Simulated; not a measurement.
Input for the program (plane-wave DFT, PAW):

```yaml
crystal:
  lattice:
    - [4.1381953227, 0.0, 0.0]
    - [0.0, 4.1381953227, 0.0]
    - [0.0, 0.0, 4.1381953227]
  atoms:
    - { symbol: Rb, position: [0.0, 0.0, 0.0] }
    - { symbol: V, position: [0.5, 0.5, 0.5], spin: 2.54 }
    - { symbol: F, position: [0.5, 0.5, 0.0] }
    - { symbol: F, position: [0.0, 0.5, 0.5] }
    - { symbol: F, position: [0.5, 0.0, 0.5] }
basis:
  ecutwfc: 420
kpoints:
  mp_grid: { grid: [6, 6, 6] }
hamiltonian:
  xc: pbe
  hubbard: { sites: [{ species: V, l: d, u_eff: 3.25 }] }
scf:
  occupations: { method: gaussian, width: 0.02 }
output:
  forces: true
  stress: true
  eigenvalues: true
  populations: true
magnetization:
  spin_polarized: true
```

Command:
```bash
dft run input.yaml --threads 1 --pin off --max-ram 2560MiB --backend cpu --events-out ev --progress --plain --runs-dir out
```

These are results of DFT PBE+U, scalar-relativistic, plane waves, PAW, not measurements.

From the run's log, abridged:

```
Rb: projections on atomic orbitals take those of the free atom [Ar 3d10] 4s2 4p6 5s1, of charge +0.00 (hamiltonian.pseudopotentials.projection_atoms); the dataset's partial waves leave at most 2.5e-6 of an orbital's norm unspanned inside its sphere
V: projections on atomic orbitals take those of the free atom [Ne] 3s2 3p6 3d3 4s2, of charge +0.00 (hamiltonian.pseudopotentials.projection_atoms); the dataset's partial waves leave at most 5.8e-7 of an orbital's norm unspanned inside its sphere
F: projections on atomic orbitals take those of the free atom [He] 2s2 2p5, of charge +0.00 (hamiltonian.pseudopotentials.projection_atoms); the dataset's partial waves leave at most 1.6e-8 of an orbital's norm unspanned inside its sphere
Pseudopotentials: kind: paw
Pseudopotential: Rb, paw, valence charge 9, recommended cutoff 420 eV (normal)
Pseudopotential: V, paw, valence charge 13, recommended cutoff 420 eV (normal)
Pseudopotential: F, paw, valence charge 7, recommended cutoff 420 eV (normal)
Functional definition: PBE
Crystal: 5 atoms, lattice volume = 70.865 Å³
Basis set: ecut = 420 eV, 1357 PW (Γ), exchange–correlation on 60×60×60 points (8 copies of the dense FFT grid, shifted against one another)
Bands: 28, of which v1, the nominal top of the filled ones, is band 22 counted from 1 (21 counted from 0)
Symmetry: 48 space group operations
Space group: Pm-3m (ITA 221), of the structure as read, at distance tolerance 4.1e-5 Å
Magnetic group: BNS 221.92 (UNI 1594), of the structure as read, at distance tolerance 4.1e-5 Å
k-points: 20 of 216
Initial density: superposition of atomic densities (chi_scale 0.1, normalization cell, long waves kept (reshape's long-wave potential 0.00 eV rms))
Starting moments: Σ|m| = 2.54 μB on 1 of 5 sites
Initial wavefunctions: pseudopotential atomic-orbital guess
Functional: x = pbe(κ = 0.804, μ = 0.21951497), c = pbe(β = 0.06672455)
SCF iter   1: F=—  HF=-8615.642039 eV  |F-HF|=—  |Δ(HF+E_count)|=         —  Δρ=1.75e-1 (↑1.75e-1 ↓1.11e-1) dr2=5.57e1  dr2_m=1.03e0  M=3.000 μB ∫|m|=3.639 μB  β_m=1.00  ethr=3.10e-3  ⟨swp⟩=6.5  Hψ=4774  notcnv=0
spin=Collinear: Resta preconditioning applied to the charge; magnetization (m = ρ↑ − ρ↓) channel mixes plain (no charge-response kernel on spin).
SCF iter   2: F=—  HF=-8607.401547 eV  |F-HF|=—  |Δ(HF+E_count)|=    8.24e0  Δρ=3.86e-2 (↑3.86e-2 ↓2.60e-2) dr2=1.65e0  dr2_m=2.60e-1  M=3.000 μB ∫|m|=3.174 μB  β_m=0.30  ethr=3.10e-3  ⟨swp⟩=3.9  Hψ=2863  notcnv=0  defer=69
SCF iter   3: F=—  HF=-8607.950350 eV  |F-HF|=—  |Δ(HF+E_count)|=   5.49e-1  Δρ=2.95e-2 (↑2.95e-2 ↓1.83e-2) dr2=8.21e-1  dr2_m=1.64e-1  M=3.000 μB ∫|m|=3.127 μB  β_m=0.30  ethr=3.10e-3  ⟨swp⟩=2.1  Hψ=1520  notcnv=0  defer=76
SCF iter   4: F=—  HF=-8608.172572 eV  |F-HF|=—  |Δ(HF+E_count)|=   2.22e-1  Δρ=1.44e-2 (↑1.44e-2 ↓1.23e-2) dr2=4.56e-2  dr2_m=9.90e-2  M=3.000 μB ∫|m|=3.091 μB  β_m=0.30  ethr=1.91e-3  ⟨swp⟩=3.2  Hψ=2326  notcnv=0  defer=73
SCF iter   5: F=—  HF=-8608.417034 eV  |F-HF|=—  |Δ(HF+E_count)|=   2.44e-1  Δρ=1.10e-2 (↑1.10e-2 ↓8.59e-3) dr2=2.46e-2  dr2_m=5.53e-2  M=3.000 μB ∫|m|=3.078 μB  β_m=0.30  ethr=1.06e-4  ⟨swp⟩=2.2  Hψ=1479  notcnv=0  defer=73
SCF iter   6: F=—  HF=-8608.541733 eV  |F-HF|=—  |Δ(HF+E_count)|=   1.25e-1  Δρ=6.89e-3 (↑6.33e-3 ↓6.89e-3) dr2=1.04e-3  dr2_m=2.80e-2  M=3.000 μB ∫|m|=3.069 μB  β_m=0.30  ethr=5.71e-5  ⟨swp⟩=3.4  Hψ=2238  notcnv=0  defer=73
SCF iter   7: F=—  HF=-8608.603578 eV  |F-HF|=—  |Δ(HF+E_count)|=   6.18e-2  Δρ=5.08e-3 (↑4.83e-3 ↓5.08e-3) dr2=3.74e-4  dr2_m=1.58e-2  M=3.000 μB ∫|m|=3.063 μB  β_m=0.30  ethr=2.42e-6  ⟨swp⟩=2.5  Hψ=2142  notcnv=0  defer=73
Mixer restart at iter 7: flushing history
spin-set hold released at iteration 7 (site moments contracting): the magnetisation degrees of freedom join the quasi-Newton model from the next iteration; the mixer history was flushed
SCF iter   8: F=—  HF=-8608.634955 eV  |F-HF|=—  |Δ(HF+E_count)|=   3.14e-2  Δρ=3.74e-3 (↑3.71e-3 ↓3.74e-3) dr2=3.28e-4  dr2_m=8.93e-3  M=3.000 μB ∫|m|=3.058 μB  β_m=0.65  ethr=8.69e-7  ⟨swp⟩=2.4  Hψ=2072  notcnv=0  defer=73
SCF iter   9: F=—  HF=-8608.668122 eV  |F-HF|=—  |Δ(HF+E_count)|=   3.32e-2  Δρ=3.99e-4 (↑2.37e-4 ↓3.99e-4) dr2=9.30e-5  dr2_m=3.78e-5  M=3.000 μB ∫|m|=3.047 μB  β_m=0.73  ethr=7.64e-7  ⟨swp⟩=3.0  Hψ=2264  notcnv=0  defer=73
SCF iter  10: F=—  HF=-8608.668142 eV  |F-HF|=—  |Δ(HF+E_count)|=   1.99e-5  Δρ=2.12e-4 (↑2.12e-4 ↓6.39e-5) dr2=3.74e-5  dr2_m=8.01e-6  M=3.000 μB ∫|m|=3.047 μB  β_m=0.76  ethr=2.16e-7  ⟨swp⟩=2.1  Hψ=2078  notcnv=0  defer=71
SCF iter  11: F=—  HF=-8608.668138 eV  |F-HF|=—  |Δ(HF+E_count)|=   4.46e-6  Δρ=6.18e-5 (↑3.47e-5 ↓6.18e-5) dr2=5.14e-6  dr2_m=4.30e-7  M=3.000 μB ∫|m|=3.046 μB  β_m=0.83  ethr=8.71e-8  ⟨swp⟩=2.0  Hψ=1591  notcnv=0  defer=71
SCF iter  12: F=—  HF=-8608.668137 eV  |F-HF|=—  |Δ(HF+E_count)|=   1.01e-6  Δρ=1.62e-5 (↑1.62e-5 ↓8.68e-6) dr2=5.03e-7  dr2_m=2.78e-8  M=3.000 μB ∫|m|=3.046 μB  β_m=0.92  ethr=1.20e-8  ⟨swp⟩=2.0  Hψ=1513  notcnv=0  defer=71
SCF iter  13: F=-8608.668136 eV  HF=-8608.668137 eV  |F-HF|=6.82e-8  |Δ(HF+E_count)|=   4.77e-8  Δρ=8.67e-6 (↑8.67e-6 ↓3.68e-6) dr2=8.18e-8  dr2_m=6.44e-9  M=3.000 μB ∫|m|=3.046 μB  ethr=2.33e-10  ⟨swp⟩=11.0  Hψ=5207  notcnv=0
SCF 1 converged in 13 iterations: F = -8608.668136 eV  dr2 = 8.18e-8
SCF converged after 13 iterations
Magnetization: 3.0000 μB (23.0000 up, 20.0000 down)
Absolute magnetization: 3.0479 μB (∫|ρ↑−ρ↓|, with the PAW one-centre terms)
Spin contamination: 0.0034 ħ² per cell (⟨S²⟩ above its minimum at these occupations)
Per-site moments (μB) at R_I (Å): [(0.00411568, 1.20703521), (2.24141350, 0.85350278), (0.02329450, 0.85350278), (0.02329450, 0.85350278), (0.02329450, 0.85350278)]
Free energy (F): -8608.668136 eV
Harris-Foulkes:  -8608.668137 eV  (|F-HF|=6.82e-8)
Internal energy: -8608.668136 eV  (E = F + TS)
E sigma→0 (E₀):  -8608.668136 eV
Fermi energy:    9.750801 eV
--- Per-component energies (eV) ---
  E_band       = -350.030236
  E_kinetic    = 1151.949041
  E_local      = -3636.967140  (includes V_loc(G=0)·N_el)
  E_nonlocal   = 356.640646
  E_hartree    = 1416.223387
  E_xc         = -500.813598
  E_vxc        = -609.479627  (∫ρ·V_xc dr)
  E_hubbard    = 0.784185  (on-site DFT+U / exact-exchange correction)
  E_vhub       = -4.135175  (the Hubbard potential's part of the band-sum identity)
  E_paw        = -4338.026802  (= ΣΔE_a)
  E_vpaw       = -440.509251  (= ΣTr[D̂ρ^β])
  E_aug_tail   = 0.006404  (compensation charges beyond the density's cutoff)
  E_ewald      = -3058.464258
  E_smearing   =  0.000000  (= −TS)
--- Forces (eV/Å), atoms counted from 1 ---
  atom   1  Rb     0.00000000     0.00000000     0.00000000
  atom   2  V      0.00000000     0.00000000     0.00000000
  atom   3  F      0.00000000     0.00000000     0.00000000
  atom   4  F      0.00000000     0.00000000     0.00000000
  atom   5  F      0.00000000     0.00000000     0.00000000
--- Stress (GPa, compression-positive) ---
        7.398732       0.000000       0.000000
        0.000000       7.398732       0.000000
        0.000000       0.000000       7.398732
  P = ⅓ Tr σ = 7.3987 GPa (73.987 kbar)
--- Band table (eV; the first three rows and the last of 40) ---
  k-point 0 ↑: bands = ["-55.6299", "-29.5626", "-29.5626", "-29.5626", "-18.2331", "-15.8483", "-15.5002", "-15.5002", "-2.3431", "-2.3431", "-2.3431", "2.1452", "2.1452", "2.1452", "3.3003", "3.3003", "3.3003", "3.6396", "3.6396", "3.6396", "6.9002", "6.9002", "6.9002", "11.1704", "11.7071", "11.7071", "13.7988", "13.7988"]
  k-point 1 ↑: bands = ["-55.6298", "-29.5697", "-29.5624", "-29.5624", "-18.2125", "-15.8376", "-15.4992", "-15.4992", "-2.3419", "-2.3178", "-2.3178", "1.9840", "2.1382", "2.1382", "3.1764", "3.1764", "3.2456", "3.3627", "3.5563", "3.5563", "6.9135", "7.1408", "7.1408", "11.5981", "11.7181", "12.0521", "14.0231", "14.1689"]
  k-point 2 ↑: bands = ["-55.6295", "-29.5840", "-29.5621", "-29.5621", "-18.1702", "-15.8309", "-15.4971", "-15.4840", "-2.3380", "-2.2656", "-2.2656", "1.6629", "2.1177", "2.1177", "2.8943", "2.9400", "2.9400", "3.1403", "3.4290", "3.4290", "6.9404", "7.5833", "7.5833", "11.7366", "12.1759", "13.0698", "14.5084", "14.9568"]
  k-point 19 ↓: bands = ["-52.9719", "-26.9853", "-26.9853", "-26.9853", "-18.0799", "-15.4313", "-15.4313", "-15.4313", "-2.6885", "-2.6885", "-2.6885", "0.8708", "2.0572", "2.0572", "2.8131", "2.8131", "2.8131", "3.9137", "3.9137", "3.9137", "14.1128", "14.1128", "14.1128", "14.3385", "14.3385", "14.3385", "14.9895", "14.9895"]
Occupation matrices written to <dir>
--- Löwdin populations: 5 sites ---
  site symbol q [e]    m [muB]
     0     Rb      8.1452     0.0050
     1      V     11.8139     2.9271
     2      F      7.6326     0.0174
     3      F      7.6326     0.0174
     4      F      7.6326     0.0174
  spilling = 0.003325 (of n_electrons = 43.000000)
```

Self-consistency was reached.

Time: 6.8 s on 1 thread of Intel(R) Xeon(R) CPU @ 2.60GHz (Ice Lake), with other jobs on the host, peak memory 0.48 GiB.

The state reached may not be the lowest one. The cell holds one magnetic atom, so it can only be ferromagnetic; an antiferromagnetic order may lie lower.